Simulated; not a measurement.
# Stress against strain in ZnS

```
CELL_PARAMETERS angstrom
3.81100 0.00000 0.00000
-1.90550 3.30042 0.00000
0.00000 0.00000 6.23400
ATOMIC_POSITIONS crystal
Zn 0.33333 0.66667 0.00000
Zn 0.66667 0.33333 0.50000
S 0.33333 0.66667 0.38500
S 0.66667 0.33333 0.88500
```

Atoms are numbered in the order listed.

The cell is COD entry 9008878, as deposited and not checked against the literature; nothing was relaxed. It differs from other determinations.

Level of theory: DFT, PBE, all-electron LAPW, scalar-relativistic.

Sampling and basis: a Γ-centred 8×8×5 k mesh, Fermi–Dirac smearing of 0.03 eV, basis error target 1 meV/atom, no spin polarisation.

The strain is applied along the Cartesian axes of the cell as listed (the other components stay zero). Fractional coordinates are held (clamped ions).

σ is the change of stress from the unstrained cell, whose pressure is 2.34 GPa (positive in compression); in σ tension is positive, so slopes are stress–strain coefficients at that pressure.

Only quantities that a quadratic follows smoothly over the whole series are listed; rougher ones are left out.

```csv
εzz,σzz (GPa),σxx (GPa)
-0.0300,-5.16,-1.04
-0.0100,-1.54,-0.33
0.0000,0.00,0.00
0.0100,1.39,0.32
0.0200,2.64,0.62
0.0300,3.75,0.91
```

**Question.** Fit the series and read off the stiffness at zero strain.

**Answer.** Least-squares fits y = p0 + p1 x + p2 x² to the rows give σzz (GPa): p1 = 148, p2 = -790; σxx (GPa): p1 = 32.5, p2 = -74. So C33 = 148 GPa and C13 = 32 GPa, for these axes.

**Question.** One run, at εzz = -0.0200, is withheld. Predict its row.

**Answer.** The fits give -3.28, -0.68; the run gave -3.26, -0.68.

Run times: 7 timed runs behind this (inputs of 4 atoms) took 29 to 73 s of wall time each (median 43 s), on one thread of various AMD EPYC and Intel Xeon processors. Launch command: `dft run input.yaml --threads 1 --pin off --max-ram 4096MiB --backend cpu --events-out ev --progress --plain --runs-dir out`. The hosts were shared, so the times are rough. The program was a development build.
